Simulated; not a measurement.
## All-electron card of ZrCl

```yaml
crystal:
  lattice:
    - [1.72248, 0.99447, 9.05747]
    - [-1.72248, 0.99447, 9.05747]
    - [0.00000, -1.98895, 9.05747]
  atoms:
    - { symbol: Zr, position: [0.12303, 0.12303, 0.12303] }
    - { symbol: Zr, position: [0.87697, 0.87697, 0.87697] }
    - { symbol: Cl, position: [0.39249, 0.39249, 0.39249] }
    - { symbol: Cl, position: [0.60751, 0.60751, 0.60751] }
```

Atom numbers follow the list: Zr1, Zr2, Cl3, Cl4.

The cell is the one relaxed in the Materials Project (mp-27440), not relaxed further here; entries there can be hypothetical.

All numbers are computed: DFT, r2SCAN, all-electron LAPW, scalar-relativistic; DFT, r2SCAN, PAW with the program's default frozen-core files, scalar-relativistic.

For LAPW: a Γ-centred 14×14×14 k mesh, Fermi–Dirac smearing of 0.08 eV, basis error target 0.5 meV/atom, no spin polarisation. PAW takes a cutoff of 500 eV at this cell (files made with PBE, cores remade for this functional). The runs share mesh, smearing and spin set-up. Values come from LAPW unless marked.

```json
{"Pressure at this cell": "-0.6 kbar", "Volume per atom": "23.27 Å³"}
```

**Question.** Give the computed value. Density of states at the Fermi level (0.2 eV bin).

**Answer.** 0.42 states/eV per cell.

**Question.** Give the computed value. Band gap.

**Answer.** None at this level of theory (metallic, semimetallic, or a small gap that the functional closes).

**Question.** Predict this quantity. Stress xx, yy, zz (compression positive).

**Answer.** -0.12, -0.12, 0.06 GPa.

**Question.** Predict this quantity. Löwdin charges (with 0.29 e of the cell spilling out of the atomic basis, so their sizes and signs hang on that basis).

**Answer.** Zr1 0.38, Cl3 -0.24 e.

**Question.** Give the computed value. Largest force.

**Answer.** 0.00072 Ha/bohr on Cl3.

**Question.** Give the computed value. Bader charges (from the PAW run).

**Answer.** Zr1 +0.73, Cl3 -0.73 e.

Of two timed runs behind this (inputs of 4 atoms), the shorter needed 2.9 min of wall time and the longer 6.8 min, on one thread of Arm Neoverse V1. Launch command: `dft run input.yaml --threads 1 --pin off --max-ram 4096MiB --backend cpu --events-out ev --progress --plain --runs-dir out`. The hosts were shared with other jobs. The program was a development build.
